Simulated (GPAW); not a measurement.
**HfOs in GPAW: convergence with bands over the usual count**

HfOs:

```
Os Hf
1.0
     3.23900    0.00000    0.00000
     0.00000    3.23900    0.00000
     0.00000    0.00000    3.23900
Os Hf
1 1
Direct
  0.50000 0.50000 0.50000
  0.00000 0.00000 0.00000
```

| Quantity | Value |
| --- | --- |
| Program | GPAW 26.7.0 |
| Task | convergence study |
| Functional | PBE |
| Potentials or basis | GPAW PAW data sets (gpaw-data 1.2.1) |
| Cutoff | 600 eV |
| Basis | pw |
| k mesh | 8 × 8 × 8 |
| Occupations | fermi-dirac, width 0.05 eV |
| Spin | no spin polarisation |

These are the settings of the first run; the series varies bands over the usual count, with any setting tied to it.

Hardware: 1 thread of Arm Neoverse V2 (shared host).

```tsv
bands over the usual count	energy less the tightest run, at zero smearing (meV/atom)	SCF cycles	CPU time (s)	peak memory (GiB)
0.72	0.00	11	12	0.15
0.8	0.00	10	12	0.16
0.9	0.00	11	13	0.16
1	0.00	10	14	0.16
1.3	0.00	10	18	0.16
1.7	0.00	11	24	0.17
2.5	0.00	11	38	0.19
```

Against the tightest run, the energy stays within 1 meV/atom from 0.72 on. The tightest run that finished is the yardstick and may itself not be fully converged.

The run has no spin-orbit coupling, so splittings on Hf, Os are missing.
